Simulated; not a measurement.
## CoSi: eigenvalues along the path

```
CELL_PARAMETERS angstrom
2.78133 0.00000 0.00000
0.00000 2.78133 0.00000
0.00000 0.00000 2.78133
ATOMIC_POSITIONS crystal
Co 0.00000 0.00000 0.00000
Si 0.50000 0.50000 0.50000
```

Atoms are numbered in the order listed.

The cell is the one relaxed in the Materials Project (mp-22746), not relaxed further here; entries there can be hypothetical.

Other magnetic orders may lie lower; this is the state that the run reached.

Method: DFT, r2SCAN, all-electron LAPW, scalar-relativistic.

Numerical set-up: a Γ-centred 12×12×12 k mesh, Fermi–Dirac smearing of 0.03 eV, basis error target 0.25 meV/atom, spin-polarised from start moments Co1 2 μB, ending with a cell moment of 0.92 μB.

Path points, in fractions of the reciprocal vectors: Γ (0.000, 0.000, 0.000), X (0.000, 0.500, 0.000), M (0.500, 0.500, 0.000), R (0.500, 0.500, 0.500). Levels in eV from the Fermi level, spin up; bands 9 to 18, counted from the lowest band of the run. The gap is zero.

```
# k(1/Å) point b9 b10 b11 b12 b13 b14 b15 b16 b17 b18
0.000 Γ -15.54 -5.48 -5.48 -2.58 -2.58 -2.58 2.64 2.64 2.64 6.86
0.141 - -15.46 -5.50 -5.46 -2.64 -2.64 -2.58 2.00 2.77 2.77 6.84
0.282 - -15.22 -5.60 -5.39 -2.81 -2.81 -2.56 0.74 3.15 3.15 6.80
0.424 - -14.83 -5.85 -5.28 -3.04 -3.04 -2.54 -0.49 3.72 3.72 6.72
0.565 - -14.30 -6.38 -5.16 -3.28 -3.28 -2.51 -1.40 4.46 4.46 6.63
0.706 - -13.62 -7.22 -5.03 -3.49 -3.49 -2.48 -1.91 5.31 5.31 6.53
0.847 - -12.83 -8.26 -4.91 -3.66 -3.66 -2.46 -2.13 6.26 6.26 6.43
0.988 - -11.98 -9.31 -4.84 -3.77 -3.77 -2.44 -2.20 6.37 7.27 7.27
1.130 X -11.43 -9.93 -4.81 -3.80 -3.80 -2.44 -2.21 6.34 7.95 7.95
1.271 - -11.38 -9.85 -4.79 -3.86 -3.79 -2.48 -2.21 5.72 7.96 8.35
1.412 - -11.23 -9.61 -4.74 -4.03 -3.74 -2.59 -2.23 4.60 7.11 7.98
1.553 - -10.98 -9.23 -4.67 -4.32 -3.67 -2.75 -2.25 3.46 5.48 8.01
1.694 - -10.64 -8.71 -4.70 -4.61 -3.59 -2.93 -2.30 2.46 3.94 8.05
1.835 - -10.25 -8.07 -5.15 -4.61 -3.51 -3.11 -2.38 1.65 2.62 8.09
1.977 - -9.84 -7.35 -5.62 -4.75 -3.44 -3.25 -2.48 1.07 1.60 8.14
2.118 - -9.50 -6.62 -6.00 -5.08 -3.39 -3.34 -2.57 0.73 0.97 8.17
2.259 M -9.36 -6.16 -6.16 -5.40 -3.37 -3.37 -2.60 0.61 0.76 8.18
2.459 - -9.67 -6.63 -6.12 -4.88 -3.37 -3.34 -2.53 0.65 1.35 8.14
2.658 - -10.64 -6.74 -6.03 -4.44 -3.37 -3.25 -2.29 0.65 3.04 7.84
2.858 - -11.90 -6.35 -5.90 -4.24 -3.33 -3.13 -1.85 0.68 5.37 7.02
3.058 - -13.12 -5.81 -5.76 -4.05 -3.24 -2.97 -1.19 0.78 5.86 7.58
3.257 - -14.15 -5.64 -5.48 -3.65 -3.07 -2.82 -0.29 1.04 4.66 7.97
3.457 - -14.91 -5.55 -5.42 -3.11 -2.86 -2.70 0.82 1.55 3.62 7.61
3.657 - -15.38 -5.50 -5.46 -2.71 -2.66 -2.61 1.99 2.25 2.90 7.14
3.856 Γ -15.54 -5.48 -5.48 -2.58 -2.58 -2.58 2.64 2.64 2.64 6.86
4.101 - -15.30 -5.47 -5.47 -2.76 -2.68 -2.68 2.11 2.11 2.51 7.78
4.346 - -14.60 -5.46 -5.46 -3.20 -2.98 -2.98 1.28 1.28 2.28 9.80
4.590 - -13.48 -5.47 -5.47 -3.68 -3.44 -3.44 0.71 0.71 2.07 11.49
4.835 - -12.02 -5.64 -5.64 -3.91 -3.76 -3.76 0.46 0.46 1.76 9.32
5.079 - -10.38 -6.06 -6.06 -3.66 -3.66 -3.63 0.41 0.41 1.09 6.93
5.324 - -8.78 -6.53 -6.53 -3.25 -3.25 -2.62 -0.06 0.49 0.49 4.90
5.568 - -7.53 -6.87 -6.87 -2.78 -2.78 -1.39 -0.75 0.65 0.65 3.38
5.813 R -7.00 -7.00 -7.00 -2.57 -2.57 -1.92 0.79 0.79 0.79 2.73
6.013 - -7.33 -6.95 -6.90 -2.78 -2.66 -1.54 -0.18 0.06 1.16 2.75
6.212 - -8.11 -6.91 -6.61 -3.24 -3.01 -1.32 -1.25 -0.26 2.06 2.84
6.412 - -9.00 -7.13 -6.15 -3.72 -3.48 -2.02 -1.84 0.97 3.00 3.26
6.612 - -9.82 -7.78 -5.57 -4.12 -3.52 -2.69 -2.03 2.45 3.28 4.63
6.811 - -10.51 -8.60 -4.94 -4.43 -3.20 -3.19 -2.13 3.74 4.05 6.09
7.011 - -11.02 -9.31 -4.65 -4.36 -3.54 -2.80 -2.19 4.45 5.69 7.54
7.211 - -11.33 -9.77 -4.77 -3.95 -3.74 -2.52 -2.21 5.46 7.19 8.68
7.410 X -11.43 -9.93 -4.81 -3.80 -3.80 -2.44 -2.21 6.34 7.95 7.95
9.008 R -7.00 -7.00 -7.00 -2.57 -2.57 -1.92 0.79 0.79 0.79 2.73
9.149 - -7.15 -6.97 -6.97 -2.72 -2.57 -1.72 0.34 0.34 0.80 2.80
9.290 - -7.52 -6.90 -6.90 -3.12 -2.57 -1.21 -0.45 -0.45 0.81 3.02
9.431 - -7.98 -6.80 -6.80 -3.66 -2.58 -1.22 -1.22 -0.61 0.82 3.48
9.572 - -8.44 -6.65 -6.65 -4.21 -2.58 -1.91 -1.91 -0.09 0.81 4.22
9.714 - -8.82 -6.49 -6.49 -4.70 -2.59 -2.50 -2.50 0.27 0.80 5.27
9.855 - -9.11 -6.33 -6.33 -5.08 -2.96 -2.96 -2.60 0.48 0.78 6.49
9.996 - -9.29 -6.21 -6.21 -5.31 -3.26 -3.26 -2.60 0.58 0.77 7.64
10.137 M -9.36 -6.16 -6.16 -5.40 -3.37 -3.37 -2.60 0.61 0.76 8.18
```

The run behind this (2 atoms in its input) took 81 s (wall time) on one thread (processor not recorded). The program was a development build.
